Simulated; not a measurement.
AlAgS2: ab initio molecular dynamics

Computed with DFT PBE, scalar-relativistic, plane waves, PAW. The runs took a 420 eV cutoff, a shifted (0.5, 0.0, 0.0 steps) 2×3×3 mesh and Fermi–Dirac smearing (0.069 eV). The mesh is coarse. No spin polarisation.

16 atoms, starting at 1.02 times the perfect crystal's volume (space group P3m1, the cell as given, not relaxed at this level); Langevin thermostat at 800 K (friction 0.02 fs⁻¹), fixed cell; 31 steps of 3 fs. The run is short and not equilibrated.

First frame:

```yaml
crystal:
  lattice:
    - [0.00000, 0.00000, 6.88530]
    - [3.52318, -6.10233, 0.00000]
    - [3.52318, 6.10233, 0.00000]
  atoms:
    - { symbol: Al, position: [0.00000, 0.50000, 0.50000] }
    - { symbol: Al, position: [0.00000, 0.00000, 0.50000] }
    - { symbol: Al, position: [0.00000, 0.50000, 0.00000] }
    - { symbol: Al, position: [0.00000, 0.00000, 0.00000] }
    - { symbol: Ag, position: [0.54500, 0.33333, 0.16667] }
    - { symbol: Ag, position: [0.54500, 0.83333, 0.16667] }
    - { symbol: Ag, position: [0.54500, 0.33333, 0.66667] }
    - { symbol: Ag, position: [0.54500, 0.83333, 0.66667] }
    - { symbol: S, position: [0.18600, 0.33333, 0.16667] }
    - { symbol: S, position: [0.18600, 0.83333, 0.16667] }
    - { symbol: S, position: [0.18600, 0.33333, 0.66667] }
    - { symbol: S, position: [0.18600, 0.83333, 0.66667] }
    - { symbol: S, position: [0.81400, 0.66667, 0.33333] }
    - { symbol: S, position: [0.81400, 0.16667, 0.33333] }
    - { symbol: S, position: [0.81400, 0.66667, 0.83333] }
    - { symbol: S, position: [0.81400, 0.16667, 0.83333] }
```

```
Mean temperature over the second half                                                                                                                                                                                                                                                  : 667 K
Mean pressure over the second half (kinetic part included)                                                                                                                                                                                                                             : 2.4 GPa
Mean potential energy above the perfect crystal (as given, at volume ratio 1; besides heat the difference comes from the volume, 2 % larger, and the crystal's own forces of up to 1.04 eV/Å and pressure of 3.4 GPa; its own run had another smearing, without effect beside its gap) : 28 meV/atom
Mean-square drift of Ag from first to last step (mean shift of all atoms removed)                                                                                                                                                                                                      : 0.07 Å²
Mean-square drift of Al from first to last step (mean shift of all atoms removed)                                                                                                                                                                                                      : 0.05 Å²
Mean-square drift of S from first to last step (mean shift of all atoms removed)                                                                                                                                                                                                       : 0.02 Å²
```

Pair distribution functions g(r), second half of the run, up to half the cell's height:

| r (Å) | Ag-S | Al-S |
| --- | --- | --- |
| 2.05 | 0.0 | 0.0 |
| 2.15 | 0.0 | 0.2 |
| 2.25 | 0.1 | 3.1 |
| 2.35 | 1.5 | 9.0 |
| 2.45 | 3.6 | 10.6 |
| 2.55 | 4.0 | 3.1 |
| 2.65 | 1.8 | 3.3 |
| 2.75 | 3.6 | 0.5 |
| 2.85 | 1.2 | 0.0 |
| 2.95 | 0.5 | 0.0 |

Along the run (potential energy from its first value; pressure with the kinetic part):

```tsv
t (fs)	T (K)	ΔE_pot (meV/atom)	P (GPa)
0.0	750	0.0	2.1
3.0	672	0.6	2.0
6.0	704	3.2	1.9
9.0	799	6.9	1.9
12.0	677	10.9	1.7
15.0	682	16.0	1.6
18.0	639	22.8	1.6
21.0	620	30.6	1.6
24.0	590	38.7	1.8
27.0	499	46.0	1.9
30.0	474	51.3	2.0
33.0	564	53.2	2.1
36.0	525	53.1	2.1
39.0	480	52.7	2.1
42.0	552	51.3	2.2
45.0	586	49.9	2.2
48.0	604	47.9	2.3
51.0	605	45.4	2.2
54.0	580	42.9	2.2
57.0	578	39.8	2.2
60.0	667	34.9	2.1
63.0	755	29.6	2.1
66.0	778	25.6	2.1
69.0	697	22.2	2.1
72.0	846	20.2	2.2
75.0	895	21.7	2.4
78.0	722	26.0	2.4
81.0	616	30.3	2.5
84.0	674	34.0	2.7
87.0	538	37.6	2.7
90.0	551	39.5	2.8
93.0	573	40.8	2.8
```

Wall times with 16 atoms in the input: PBE single point, 3.1 s; PBE dynamics run, 87 s. They ran on 4 threads (processor not recorded). Launch command: `dft run input.yaml --threads 4 --pin off --max-ram 5120MiB --backend cpu --events-out ev --progress --plain --runs-dir out`. This isn't a like-for-like benchmark. The program was a development build.
